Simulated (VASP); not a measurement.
**ThTe in VASP: convergence with ENCUT**

Crystal: ThTe.

```
Th Te
1.0
     3.83800    0.00000    0.00000
     0.00000    3.83800    0.00000
     0.00000    0.00000    3.83800
Th Te
1 1
Direct
  0.49923 0.49883 0.49784
  0.00606 0.00128 0.00198
```

The cell isn't the ideal one: atoms moved at random, drawn with an rms of 0.02 Å.

- Program: VASP 6.6.1
- Task: single point
- Functional: LDA
- Potentials or basis: VASP PAW LDA potentials, release 64 (Th, Te)
- Cutoff: 200 eV
- k mesh: 5 × 5 × 5
- Occupations: gaussian, width 0.02 eV
- Spin: no spin polarisation

These are the settings of the first run; the series varies ENCUT, with any setting tied to it.

Hardware: 1 thread of AMD EPYC 7R43 64-Core Processor (Zen 3), with other jobs on the host.

```
 ENCUT  energy less the tightest run, at zero smearing (meV/atom)  SCF cycles  CPU time (s)  peak memory (GiB)
200 eV                                                       4.14          13            11               0.09
250 eV                                                      -4.12          13            17                0.1
300 eV                                                      -0.72          14            27               0.11
350 eV                                                      -0.05          14            30               0.12
400 eV                                                      -0.26          14            44               0.14
450 eV                                                      -0.21          14            39               0.16
500 eV                                                      -0.11          14            44               0.17
600 eV                                                      -0.15          14            56               0.19
800 eV                                                       0.00          14            95               0.25
```

Against the tightest run, the energy stays within 1 meV/atom from 300 eV on. The tightest run that finished is the yardstick and may itself not be fully converged.
